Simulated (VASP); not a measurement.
Write the native input for VASP 6.6.1 that does the following.

```yaml
Task: density of states
Functional: PBEsol
Potentials_or_basis: VASP PAW PBE potentials, release 64 (Te, Pd)
Cutoff: 520 eV
k_mesh: 12 × 12 × 7
Occupations: methfessel-paxton, width 0.1 eV
Spin: no spin polarisation
k_mesh_for_the_DOS: 18 × 18 × 11
Occupations_for_the_DOS: tetrahedron
Further_INCAR_settings: ALGO = Fast; EDIFF = 1e-06; NBANDS = 24
```

TePd:

```xyz
4
Lattice="4.1589 0.0000 0.0000 -2.0794 3.6017 0.0000 0.0000 0.0000 5.6117" Properties=species:S:1:pos:R:3 pbc="T T T"
Te    0.0000    2.4011    1.4029
Te    2.0794    1.2006    4.2088
Pd    0.0000    0.0000    0.0000
Pd    0.0000    0.0000    2.8058
```

The input as run:

POSCAR

```
TePd                                    
1.0
    4.1588737903     -0.0000000000      0.0000000000
   -2.0794368951      3.6016903535      0.0000000000
    0.0000000000     -0.0000000000      5.6116685359
  Te              Pd            
     2     2
Direct
     0.3333333332999970    0.6666666667000030    0.2500000000000000
     0.6666666667000030    0.3333333332999970    0.7500000000000000
     0.0000000000000000    0.0000000000000000    0.0000000000000000
     0.0000000000000000    0.0000000000000000    0.5000000000000000
```

INCAR.step1

```
PREC = Accurate
ENCUT = 520
EDIFF = 1E-6
ISMEAR = 1
SIGMA = 0.1
LREAL = F
LASPH = T
NELM = 80
ALGO = Fast
ISIF = 2
LWAVE = F
LCHARG = T
LMAXMIX = 4
GGA = PS
NBANDS = 24
KPAR = 4
```

KPOINTS.step1

```
Automatic mesh
0
Gamma
  12 12 7
```

INCAR.step2

```
PREC = Accurate
ENCUT = 520
EDIFF = 1E-6
ISMEAR = -5
SIGMA = 0.1
LREAL = F
LASPH = T
NELM = 80
ALGO = Fast
ISIF = 2
LWAVE = F
LCHARG = F
LMAXMIX = 4
GGA = PS
LORBIT = 10
NBANDS = 24
KPAR = 4
NEDOS = 1001
ICHARG = 11
```

KPOINTS.step2

```
Automatic mesh
0
Gamma
  18 18 11
```

Potentials or basis: VASP PAW PBE potentials, release 64 (Te, Pd).

Command:

```sh
$ cat potpaw_PBE.64/Te/POTCAR potpaw_PBE.64/Pd/POTCAR > POTCAR
$ cp INCAR.step1 INCAR
$ cp KPOINTS.step1 KPOINTS
$ mpirun -np 4 vasp_std > vasp.out
$ cp INCAR.step2 INCAR
$ cp KPOINTS.step2 KPOINTS
$ mpirun -np 4 vasp_std > vasp.out
```

It gave:

- Valence electrons inside the program's atomic spheres: Te 3.31; Pd 9.52

It took 60 s on 4 MPI ranks on Intel(R) Xeon(R) Platinum 8559C (Emerald Rapids), on a shared host, peak memory 0.49 GiB a rank.
